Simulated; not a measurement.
Rh: what changed settings do

The reference input for the program (plane-wave DFT with PAW):

```yaml
crystal:
  lattice:
    - [2.7309790422, 0.0, 0.0]
    - [-1.3654895211, 2.3650972278, 0.0]
    - [0.0, 0.0, 4.428489]
  atoms:
    - { symbol: Rh, position: [0.66666667, 0.33333333, 0.75] }
    - { symbol: Rh, position: [0.33333333, 0.66666667, 0.25] }
basis:
  ecutwfc: 420
kpoints:
  mp_grid: { grid: [6, 6, 4] }
hamiltonian:
  xc: pbe
scf:
  occupations: { method: gaussian, width: 0.1 }
output:
  forces: true
  stress: true
  eigenvalues: true
```

Command:

```bash
dft run input.yaml --threads 1 --pin off --max-ram 1331MiB --backend cpu --events-out ev --progress --plain --runs-dir out
```

The run converges in 6 SCF iterations on 21 irreducible k-points: pressure -3.40 GPa, no gap.

These settings were drawn at random to show what each does; none of the numbers is a converged property of the crystal. Each trial's input is given as a difference from the reference's; energies are extrapolated to zero smearing where there is one, and pressure is positive in compression. Charged cells sit in a uniform background, and their pressures hang on that convention.

Trial 1:

```diff
-basis:
-  ecutwfc: 420
+basis: {}
 kpoints:
-  mp_grid: { grid: [6, 6, 4] }
+  mp_grid: { grid: [3, 3, 1] }
 scf:
-  occupations: { method: gaussian, width: 0.1 }
+  occupations: { method: fixed }
+  convergence: { dr2_threshold: "1e-7 eV" }
+  max_iter: 94
```

It warns that the bands looked metallic on the way; that the SCF threshold is loose for the stress. The run stops unconverged after 94 SCF iterations:

```text
Error: did not converge after 94 iterations: dr2 = 4.49e-1 (threshold 1.00e-7), under the density mixer `msr1`, which `scf.mixing.algorithm: auto` chose by the deck's other keys (type `scf.mixing.algorithm: msr1` to keep it); at k-index 1, counted from 0 in this SCF's own list of k-points …
```

Next try, with these keys changed back:

```diff
 scf:
-  occupations: { method: fixed }
+  occupations: { method: gaussian, width: 0.1 }
```

The run converges in 7 SCF iterations on 3 irreducible k-points: energy 345 meV per atom above the reference, pressure 5.75 GPa, no gap. It warns that the SCF threshold is loose for the stress.

Trial 2:

```diff
 basis:
-  ecutwfc: 420
+  ecutwfc: "21 Ha"
```

The run converges in 6 SCF iterations on 21 irreducible k-points: energy 2.26 meV per atom below the reference, pressure -3.42 GPa, no gap.

Trial 3:

```diff
 output:
-  eigenvalues: true
+  eigenvalues: false
```

The run converges in 6 SCF iterations on 21 irreducible k-points: the reference's energy to 0.01 meV per atom, pressure -3.40 GPa.

Trial 4:

```diff
 crystal:
   atoms:
-    - { symbol: Rh, position: [0.66666667, 0.33333333, 0.75] }
-    - { symbol: Rh, position: [0.33333333, 0.66666667, 0.25] }
+    - { symbol: Rh, position: [0.6666666667, 0.3333333333, 0.75], spin: 0.5 }
+    - { symbol: Rh, position: [0.3333333333, 0.6666666667, 0.25], spin: 0.5 }
 basis:
-  ecutwfc: 420
+  ecutwfc: 260
 hamiltonian:
-  xc: pbe
+  xc: lda
+  dispersion: d4
 scf:
-  occupations: { method: gaussian, width: 0.1 }
+  occupations: { method: cold, width: 0.017 }
+  lower_state_search: "off"
 output:
+  populations: true
+magnetization:
+  spin_polarized: true
```

The run converges in 19 SCF iterations on 21 irreducible k-points: pressure -22.19 GPa, no gap, cell moment 0.02 μB. It warns that the cutoff lies under the recommended one, 420 eV for these potentials; that the dispersion damping is borrowed from another functional; that the starting moments were lost; that the state wasn't tested for a lower one.

Trial 5 (origin moved):

```diff
 crystal:
   atoms:
-    - { symbol: Rh, position: [0.66666667, 0.33333333, 0.75] }
-    - { symbol: Rh, position: [0.33333333, 0.66666667, 0.25] }
+    - { symbol: Rh, position: [1.1966666667, 1.2463333333, 1.493] }
+    - { symbol: Rh, position: [0.8633333333, 1.5796666667, 0.993] }
+  symmetry: { detect: true }
 kpoints:
-  mp_grid: { grid: [6, 6, 4] }
+  mp_grid: { grid: [3, 3, 1] }
 scf:
+  mixing: { algorithm: msr1, beta: 0.13, ndim: 12 }
+  max_iter: 30
+  convergence: { dr2_threshold: "1e-4 eV" }
```

The run converges in 7 SCF iterations on 3 irreducible k-points: energy 345 meV per atom above the reference, pressure 5.75 GPa, no gap. It warns that the SCF threshold is loose for the forces; that the SCF threshold is loose for the stress.

Trial 6:

```diff
 basis:
+  ecutrho_ratio: 3
 scf:
-  occupations: { method: gaussian, width: 0.1 }
+  occupations: { method: fermi_dirac, width: 0.2 }
```

The run converges in 6 SCF iterations on 21 irreducible k-points: energy 0.04 meV per atom below the reference (the smearing is far too wide for the extrapolation to zero width), pressure -1.29 GPa, no gap. It warns that the density cutoff lies under the recommended one.

Trial 7:

```diff
+total_charge: 0.5
 scf:
-  occupations: { method: gaussian, width: 0.1 }
+  occupations: { method: methfessel_paxton, width: 0.43 }
+  max_iter: 300
```

The run converges in 7 SCF iterations on 21 irreducible k-points: pressure -0.87 GPa (with the neutralising background of the charged cell), no gap.

Trial 8:

```diff
 basis:
+  precision: f64
 scf:
+  n_extra_bands: 0
+  max_iter: 70
```

The program refuses the input:

```text
Error: inconsistent input (scf.n_extra_bands, scf.occupations.method): n_bands = 17 leaves no empty band above the 17 bands per channel that the deck's 34 electrons occupy, and the occupations search for the Fermi level (a smearing at a finite width, or tetrahedra): a level found among occupied bands alone can fill a metal as an insulator …
```

Next try, with these keys changed back:

```diff
 scf:
-  n_extra_bands: 0
```

The run converges in 6 SCF iterations on 21 irreducible k-points: the reference's energy to 0.01 meV per atom, pressure -3.40 GPa, no gap.

Run times: 10 of the runs behind this (inputs of 2 atoms; 1 unconverged or failed) lasted 1.6 to 7 s of wall time each (median 2.8 s), on one thread (processor not recorded). Among them: PBE single point (8 runs), 1.6 to 3.5 s each; LDA+D4 single point, 7 s. This isn't a like-for-like benchmark. The program was a development build.
